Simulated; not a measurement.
**Mg under changes of volume**

One of the cells (23.237 Å³/atom); the others are scaled copies at fixed shape and fractional positions:

```
CELL_PARAMETERS angstrom
3.20930 0.00000 0.00000
-1.60465 2.77934 0.00000
0.00000 0.00000 5.21030
ATOMIC_POSITIONS crystal
Mg 0.66667 0.33333 0.75000
Mg 0.33333 0.66667 0.25000
```

- Program: an electronic-structure code
- Functional: r2SCAN
- Potentials or basis: all-electron LAPW, scalar-relativistic
- Cutoff: 104 eV (chosen from the basis error)
- Basis error allowed: 0.001 eV/atom
- k mesh: 10 × 10 × 5
- Occupations: fermi-dirac, width 0.05 eV
- Spin: no spin polarisation

```tsv
volume (Å³/atom)	energy over the lowest point (meV/atom)	pressure (GPa)
21.843	?	?
22.308	0.17	0.5
22.772	0.00	-0.3
23.237	2.11	-1.1
23.702	6.27	-1.7
24.167	12.28	-2.3
24.631	19.94	-2.9
```

Question: What does the run at 21.843 Å³/atom give?

Answer: Energy over the lowest point 2.85 meV/atom; pressure 1.4 GPa.

Worked out: A Birch-Murnaghan fit of order 3 (a polynomial in V^(-2/3)) to the other rows has its minimum at 22.57 Å³/atom with B0 = V·E''(V) = 40 GPa and B' = 4.1 at fixed shape and positions, which overstates the stiffness. It gives 2.87 meV/atom at 21.843 Å³/atom, against the run's 2.85, and -dE/dV = 1.4 GPa, against 1.4.

Energies are extrapolated to zero smearing.

Timing: 7 timed runs behind this (r2SCAN single point; inputs of 2 atoms) took 3.2 to 3.3 s of wall time each (median 3.3 s), on one thread of Arm Neoverse V2. Launch command: `dft run input.yaml --threads 1 --pin off --max-ram 3072MiB --backend cpu --events-out ev --progress --plain --runs-dir out`. The hosts were shared with other jobs. The program was a development build.
